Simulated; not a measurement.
# Sr2RuO4 (I4/mmm): band structure in Python

A script is to give a band structure; the system is Sr2RuO4 (I4/mmm).

All numbers are computed with an electronic-structure code, driven from Python. Level of theory: DFT PBEsol, plane waves, PAW.

### Step 1. The system

The structure is tetragonal, space group I4/mmm (No. 139). The conventional cell has a = 3.871 Å, b = 3.871 Å, c = 12.702 Å, α = 90.00°, β = 90.00°, γ = 90.00°. Sr (site symmetry 4mm) has 9 O at 2.42 to 2.75 Å in its first shell of neighbours. Around Ru (site symmetry 4/mmm) lie 6 O at 1.94 to 2.07 Å. O (site symmetry mmm) has 2 Ru at 1.94 Å and 4 Sr at 2.68 Å in its first shell of neighbours. Around O (site symmetry 4mm) lie 1 Ru at 2.07 Å and 5 Sr at 2.42 to 2.75 Å.

The script holds or builds the structure itself.

### Step 2. The code

The input, bands_sr2ruo4.py:

```python
"""Bands of Sr2RuO4 along a path through the zone."""

import dft
import numpy as np

lattice = dft.Lattice.of(
    (-1.9355, 1.9355, 6.351),
    (1.9355, -1.9355, 6.351),
    (1.9355, 1.9355, -6.351),
)
sites = [
    ("Sr", (0.3538, 0.3538, 0.0)),
    ("Sr", (0.6462, 0.6462, 0.0)),
    ("Ru", (0.0, 0.0, 0.0)),
    ("O", (0.5, 0.0, 0.5)),
    ("O", (0.0, 0.5, 0.5)),
    ("O", (0.163, 0.163, 0.0)),
    ("O", (0.837, 0.837, 0.0)),
]
sr2ruo4 = dft.Crystal(lattice=lattice)
for symbol, position in sites:
    sr2ruo4 = sr2ruo4.atom(symbol, position)

# vertices of the path, as fractions of the reciprocal vectors
path = [
    ("G", (0.0, 0.0, 0.0)),
    ("X", (0.0, 0.0, 0.5)),
    ("P", (0.25, 0.25, 0.25)),
    ("N", (0.0, 0.5, 0.0)),
    ("G", (0.0, 0.0, 0.0)),
    ("M", (0.5, 0.5, -0.5)),
    ("S", (0.27322, 0.72678, -0.27322)),
]
calculation = (
    sr2ruo4.calculation()
    .kpoints(spacing=0.22)
    .occupations("cold")
    .functional("PBEsol")
    .band_structure([point for _, point in path], intervals=8)
    .scf(extra_bands=6)
    .density()
)
outcome = calculation.run(threads=1)
rep = outcome.report

n_atoms = len(rep["lattice"]["sites"])
print("F =", round(rep["free_energy_ev"], 4), "eV for", n_atoms, "atoms")
print("E(sigma -> 0) =", round(rep["energy_sigma0_ev"], 4), "eV, TS =", round(rep["entropy_ts_ev"], 5), "eV")
print("closed by", rep["closed_by"], "after", rep["n_iterations"], "iterations")

rho = outcome.density()
total = sum(ch.density_e_per_ang3 for ch in rho.channels[:2]) if len(rho.channels) < 3 else rho.channels[0].density_e_per_ang3
print("grid", rho.dims, "electrons", round(float(total.mean() * rho.cell_volume_ang3), 4))
profile = total.mean(axis=(0, 2))
print("planar average along grid axis 1 (e/A^3):")
print(np.array2string(profile[:: max(len(profile) // 16, 1)], precision=4))

bands = outcome.band_structure()
fermi = bands.fermi_energy_ev
print(f"zero of the bands: {fermi:.3f} eV, the Fermi level found on the SCF mesh")
for spin, channel in enumerate(bands.channels):
    print("channel", spin, "- computed levels within 4 eV of the Fermi level")
    for i, (label, _) in enumerate(path):
        levels = channel.eigenvalues_ev[i * 8] - fermi
        print(f"  {label:3s}", " ".join(f"{e:7.3f}" for e in levels if abs(e) < 4))
```

### Step 3. Running it

The run is started by

```
> python bands_sr2ruo4.py
```

The log of the run:

```text
DeckWarning: basis.ecutwfc = 420 eV, auto-derived from the records' recommended cutoffs: set by Sr (normal level)
F = -15049.3997 eV for 7 atoms
E(sigma -> 0) = -15049.3981 eV, TS = 0.0047 eV
closed by deck_thresholds after 9 iterations
grid (40, 48, 27) electrons 60.0
planar average along grid axis 1 (e/A^3):
[1.7796 1.1479 0.3434 0.3205 0.6096 0.875  0.6191 0.1913 0.0891 0.1913
 0.6191 0.875  0.6096 0.3205 0.3434 1.1479]
zero of the bands: 11.367 eV, the Fermi level found on the SCF mesh
channel 0 - computed levels within 4 eV of the Fermi level
  G    -3.666  -3.666  -3.357  -3.357  -2.837  -2.117  -1.961  -1.961  -0.961  -0.961   0.220   1.555   3.111   3.555
  X    -2.895  -2.743  -2.546  -2.474  -2.225  -1.786   0.452   0.526   0.689   3.369   3.943
  P    -2.876  -2.678  -2.678  -2.474  -1.972  -1.972   0.482   0.482   0.712   3.358
  N    -3.238  -2.556  -2.485  -2.284  -0.821   0.041   0.249   1.280
  G    -3.666  -3.666  -3.357  -3.357  -2.837  -2.117  -1.961  -1.961  -0.961  -0.961   0.220   1.555   3.111   3.555
  M    -3.688  -3.688  -3.430  -3.430  -2.866  -2.836  -2.177  -2.177  -0.554  -0.554   0.218   1.972   2.745   3.823
  S    -3.243  -2.623  -2.554  -2.223  -0.796  -0.006   0.221   1.274
```

(Warnings from the package without file and line.)

It took 49 s on 1 thread of Arm Neoverse V1, shared host; peak memory 0.61 GiB.

### Step 4. Size and end state of the run

The report of the run holds:

```
                                                                  item         value
                                                     SCF cycles in all             9
                                                       k-points solved           126
                                                           plane waves          1905
                                                                 bands            36
                                                     valence electrons            60
                                                      free energy (eV)  -15049.39966
                                                      Fermi level (eV)        11.367
lowest empty less highest filled level on the mesh, by band count (eV)        -1.451
```

### Step 5. The bands that the run computed

The run's results hold a band table, bands.tsv.

From bands.tsv, the levels nearest the Fermi level at the path's corners, in eV from the Fermi level:

```tsv
point	band 28	band 29	band 30	band 31	band 32	band 33	band 34	band 35
Γ	-1.96	-1.96	-0.96	-0.96	0.22	1.55	3.11	3.55
X	-1.79	0.45	0.53	0.69	3.37	3.94	5.06	5.55
P	-1.97	0.48	0.48	0.71	3.36	4.41	4.41	5.56
N	-2.28	-0.82	0.04	0.25	1.28	4.08	5.08	5.19
Γ	-1.96	-1.96	-0.96	-0.96	0.22	1.55	3.11	3.55
M	-2.18	-2.18	-0.55	-0.55	0.22	1.97	2.74	3.82
S	-2.22	-0.80	-0.01	0.22	1.27	4.03	4.95	5.30
```

### Step 6. The command-line twin

Run from a file, the same calculation prints its log.

The input, input.yaml:

```yaml
crystal:
  lattice:
    - [-1.9355, 1.9355, 6.351]
    - [1.9355, -1.9355, 6.351]
    - [1.9355, 1.9355, -6.351]
  atoms:
    - { symbol: Sr, position: [0.3538, 0.3538, 0.0] }
    - { symbol: Sr, position: [0.6462, 0.6462, 0.0] }
    - { symbol: Ru, position: [0.0, 0.0, 0.0] }
    - { symbol: O, position: [0.5, 0.0, 0.5] }
    - { symbol: O, position: [0.0, 0.5, 0.5] }
    - { symbol: O, position: [0.163, 0.163, 0.0] }
    - { symbol: O, position: [0.837, 0.837, 0.0] }
kpoints:
  mp_grid: { kspacing: 0.22 }
  band_path:
    path:
      - [0.0, 0.0, 0.0]
      - [0.0, 0.0, 0.5]
      - [0.25, 0.25, 0.25]
      - [0.0, 0.5, 0.0]
      - [0.0, 0.0, 0.0]
      - [0.5, 0.5, -0.5]
      - [0.27322, 0.72678, -0.27322]
    npoints: 8
hamiltonian:
  xc: pbesol
scf:
  n_extra_bands: 6
  occupations: { method: cold }
output:
  write_density: true
```

The run is started by

```
> dft run input.yaml --threads 1 --pin off --max-ram 3072MiB --backend cpu --events-out ev --progress --plain --runs-dir out
```

The log of the run:

```text
Warning: RAYON_NUM_THREADS=1 ignored (pool sized by the plan → 1); use --threads N
basis.fft_grid_basis auto: the FFT boxes are laid along the combinations [[1, -1, 0], [0, 1, 0], [1, 0, 1]] of the cell's own vectors, 5.474, 6.916 and 3.871 Å long. The dense box has 40×48×27 points. Along the cell's own vectors, as sized, it would have 48×48×48, 2.13 times as many. Of the 16 symmetry operations that the crystal satisfies within crystal.symmetry.tolerance (time reversal apart; of a slab, those that keep its plane) the dense box along the cell's own vectors carries 16, and the one as laid loses 14 of those. basis.fft_grid_basis: typed keeps the cell's own vectors: state it where this run's energies or levels are differenced outside the engine with another run's, or held beside a run that keeps those vectors. Those combinations have planes normal to reciprocal vector 3, as the cell's own vectors have. Each planar average written beside output.write_density has a row for each plane of the box: 27. The volumetric files lie along those combinations, not along the cell's own vectors: a cube or XSF file states them, and fields.json those of NumPy files.
scf.n_extra_bands = 6 over 30 filled bands (N_el = 60.0): the run solves 36 bands
Engine: dft, aarch64-unknown-linux-gnu
Pseudopotentials: kind: paw
Pseudopotential: Sr, paw, valence charge 10, recommended cutoff 420 eV (normal), Sr.paw
Pseudopotential: Ru, paw, valence charge 16, recommended cutoff 420 eV (normal), Ru.paw
Pseudopotential: O, paw, valence charge 6, recommended cutoff 420 eV (normal), O.paw
Functional definition: PBEsol
  exchange = pbesol_x
  correlation = pbesol_c
Crystal: 7 atoms, lattice volume = 95.167 Å³
Basis set: ecut = 420 eV, 1905 PW (Γ), FFT grids on a1−a2, a2, a1+a3
Bands: 36, of which v1, the nominal top of the filled ones, is band 30 counted from 1 (29 counted from 0)
Symmetry: 16 space group operations
Space group: I4/mmm (ITA 139), of the structure as read, at distance tolerance 4.6e-5 Å
k-points: 126 of 1331
Non-local potential: Sr, projectors of the file, l = 0: 3, l = 1: 2, l = 2: 2
Non-local potential: Ru, projectors of the file, l = 0: 3, l = 1: 2, l = 2: 2, l = 3: 1
Non-local potential: O, projectors of the file, l = 0: 2, l = 1: 2, l = 2: 1
PAW form: soft (Blöchl's): semilocal exchange-correlation on the pseudo side does not see the compensation charge
PAW frozen core: Sr, regenerated for the run's functional, and the local potential with it (the file was generated under x = pbe(κ = 0.804, μ = 0.2195149727645171), c = pbe(β = 0.06672455060314922))
PAW frozen core: Ru, regenerated for the run's functional, and the local potential with it (the file was generated under x = pbe(κ = 0.804, μ = 0.2195149727645171), c = pbe(β = 0.06672455060314922))
PAW frozen core: O, regenerated for the run's functional, and the local potential with it (the file was generated under x = pbe(κ = 0.804, μ = 0.2195149727645171), c = pbe(β = 0.06672455060314922))
PAW one-centre angular grid: Sr, 110 points (default); XC on 64 Gauss nodes
PAW one-centre angular grid: Ru, 590 points (default); XC on 64 Gauss nodes
PAW one-centre angular grid: O, 110 points (default); XC on 64 Gauss nodes
Initial density: superposition of atomic densities (neutral atoms: chi_scale 0, normalization atom), corrected by the library's trained network
Initial wavefunctions: pseudopotential atomic-orbital guess
Functional: x = pbesol(κ = 0.804, μ = 0.12345679012345678), c = pbesol(β = 0.046)
SCF iter   1: F=—  HF=-15049.442980 eV  |F-HF|=—  |Δ(HF+E_count)|=         —  Δρ=1.54e-2  dr2=1.84e-1  ethr=1.77e-3  ⟨swp⟩=8.7  Hψ=22440  notcnv=0  defer=3
preconditioner: auto → LDOS  [metal: Δε(μ)=0.014 eV  Ē_g=12.724 eV  σ=0.100 eV  W_gap=0.09  n_scr=32 (ndim 8)  ℏωp=26.4 eV  f_vac=0.016  D(μ)=3.54/eV (n_scr^D=32)  β→1.0]
SCF iter   2: F=—  HF=-15049.466115 eV  |F-HF|=—  |Δ(HF+E_count)|=   2.31e-2  S|Δr|=    0.00e0  Δρ=1.93e-2  dr2=2.88e-1  ethr=3.06e-4  ⟨swp⟩=2.8  Hψ=9357  notcnv=0  defer=135
SCF iter   3: F=—  HF=-15049.402259 eV  |F-HF|=—  |Δ(HF+E_count)|=   6.39e-2  S|Δr|=    0.00e0  Δρ=4.03e-3  dr2=1.37e-2  ethr=3.06e-4  ⟨swp⟩=2.1  Hψ=7755  notcnv=0  defer=135
SCF iter   4: F=—  HF=-15049.400124 eV  |F-HF|=—  |Δ(HF+E_count)|=   2.14e-3  S|Δr|=    0.00e0  Δρ=1.51e-3  dr2=2.44e-3  ethr=2.28e-5  ⟨swp⟩=2.0  Hψ=5745  notcnv=0  defer=109
SCF iter   5: F=—  HF=-15049.399794 eV  |F-HF|=—  |Δ(HF+E_count)|=   3.30e-4  S|Δr|=    0.00e0  Δρ=7.34e-4  dr2=6.38e-4  ethr=4.07e-6  ⟨swp⟩=1.8  Hψ=7166  notcnv=0  defer=102
SCF iter   6: F=—  HF=-15049.399695 eV  |F-HF|=—  |Δ(HF+E_count)|=   9.92e-5  S|Δr|=    0.00e0  Δρ=3.25e-4  dr2=1.59e-4  ethr=1.06e-6  ⟨swp⟩=2.3  Hψ=7275  notcnv=0  defer=102
SCF iter   7: F=—  HF=-15049.399663 eV  |F-HF|=—  |Δ(HF+E_count)|=   3.23e-5  S|Δr|=    0.00e0  Δρ=6.25e-5  dr2=2.93e-6  ethr=2.65e-7  ⟨swp⟩=2.0  Hψ=6910  notcnv=0  defer=101
SCF iter   8: F=—  HF=-15049.399663 eV  |F-HF|=—  |Δ(HF+E_count)|=   6.81e-8  S|Δr|=    0.00e0  Δρ=1.67e-5  dr2=1.13e-7  ethr=4.88e-9  ⟨swp⟩=2.0  Hψ=7430  notcnv=0  defer=100
SCF iter   9: F=-15049.399663 eV  HF=-15049.399663 eV  |F-HF|=2.98e-10  |Δ(HF+E_count)|=   2.09e-9  S|Δr|=    0.00e0  Δρ=4.91e-6  dr2=9.42e-9  ethr=1.67e-10  ⟨swp⟩=8.6  Hψ=15099  notcnv=0
SCF 1 converged in 9 iterations: F = -15049.399663 eV  dr2 = 9.42e-9
NSCF: frozen V_eff on 49 k-points
SCF converged after 9 iterations
Stability not checked: this state was not tested for a lower state beside it, because cold or Methfessel-Paxton smearing, or corrected tetrahedra, fill the levels in a way that the test cannot read (fill_not_monotonic; see scf.lower_state_search)
Free energy (F): -15049.399663 eV
Harris-Foulkes:  -15049.399663 eV  (|F-HF|=2.98e-10)
Internal energy: -15049.394960 eV  (E = F + TS)
E sigma→0 (E₀):  -15049.398095 eV
Entropy (-TS):   -0.004703 eV (-0.672 meV/atom)
Fermi energy:    11.367424 eV
--- Per-component energies (eV) ---
  E_band       = -309.733066
  E_kinetic    = 1701.637745
  E_local      = -4960.054435  (includes V_loc(G=0)·N_el)
  E_nonlocal   = 944.842102
  E_hartree    = 1693.403297
  E_xc         = -825.182103
  E_vxc        = -937.113040  (∫ρ·V_xc dr)
  E_paw        = -9296.131903  (= ΣΔE_a)
  E_vpaw       = -445.860024  (= ΣTr[D̂ρ^β])
  E_aug_tail   = 0.009417  (compensation charges beyond the density's cutoff)
  E_ewald      = -4308.582222
  E_core_change = 0.663142  (= ΣΔE_core)
  E_smearing   = -0.004703  (= −TS)
  E_closure    = 0.000000  (closes the sum)
  Σ components = -15049.399663   (vs F -15049.399663, Δ=0.00e0)
--- Band table (eV; the first three rows and the last of 126) ---
  k-point 0: bands = ["-62.6612", "-32.8056", "-32.8056", "-32.4617", "-22.5723", "-22.4922", "-8.6960", "-7.8152", "-6.2861", "-5.8724", "-4.5872", "-4.5872", "-4.4938", "-4.4938", "-4.1480", "-4.0974", "6.0386", "6.0386", "6.3774", "6.4154", "7.3123", "7.7012", "7.7012", "8.0104", "8.0104", "8.5303", "9.2508", "9.4064", "9.4064", "10.4068", "10.4068", "11.5873", "12.9221", "14.4788", "14.9222", "15.7554"]
  k-point 1: bands = ["-62.6611", "-32.8076", "-32.8075", "-32.4614", "-22.5659", "-22.4910", "-8.6143", "-7.7911", "-6.3526", "-5.9673", "-4.6182", "-4.5185", "-4.4880", "-4.4145", "-4.1051", "-4.0985", "5.7416", "5.8082", "6.1525", "6.3267", "6.8112", "7.2610", "7.8076", "7.8525", "8.2303", "9.0838", "9.2720", "9.3138", "9.3293", "10.3987", "10.4403", "12.2930", "13.1286", "14.8979", "15.1329", "16.0284"]
  k-point 2: bands = ["-62.6610", "-32.8129", "-32.8127", "-32.4607", "-22.5490", "-22.4877", "-8.3867", "-7.7246", "-6.4554", "-6.1168", "-4.7006", "-4.4706", "-4.4556", "-4.3117", "-4.1228", "-3.9825", "5.0618", "5.0969", "5.7145", "5.8634", "6.2721", "6.6516", "7.7879", "8.0780", "8.5944", "8.7242", "9.2277", "9.2700", "10.2300", "10.5390", "10.6534", "13.5908", "13.7388", "15.6256", "15.7145", "16.7722"]
  k-point 125: bands = ["-62.6612", "-32.8077", "-32.8055", "-32.4616", "-22.5452", "-22.5157", "-8.6868", "-7.8028", "-6.1336", "-5.9756", "-4.6266", "-4.6059", "-4.5168", "-4.4429", "-4.1900", "-4.0666", "5.8076", "6.0225", "6.4872", "6.5186", "7.1017", "7.5523", "7.6447", "7.7280", "8.0681", "8.6227", "8.9948", "9.0434", "9.1782", "10.7743", "10.7945", "11.9144", "13.4762", "14.2759", "15.3273", "16.1402"]
```

Wall time 48 s (1 thread of Arm Neoverse V1, shared host); peak memory 0.53 GiB.

Script and command line differ by 0.000 meV in the energy.

### Step 7. What came out

| quantity | value |
| --- | --- |
| free energy | -15049.3997 eV (-2149.9142 eV/atom) |
| bands on the path | cross the Fermi level |

**Reading.** Bands cross the Fermi level along the path, so it is a metal at this level. Notes:
- Spin is left out of this run.
- The computed bands are complete only to about 4.4 eV above the Fermi level.
- The fields are valence quantities on the plane-wave grid; their values near the nuclei depend on the potentials.
- Levels are Kohn-Sham eigenvalues on this mesh, without spin-orbit coupling.
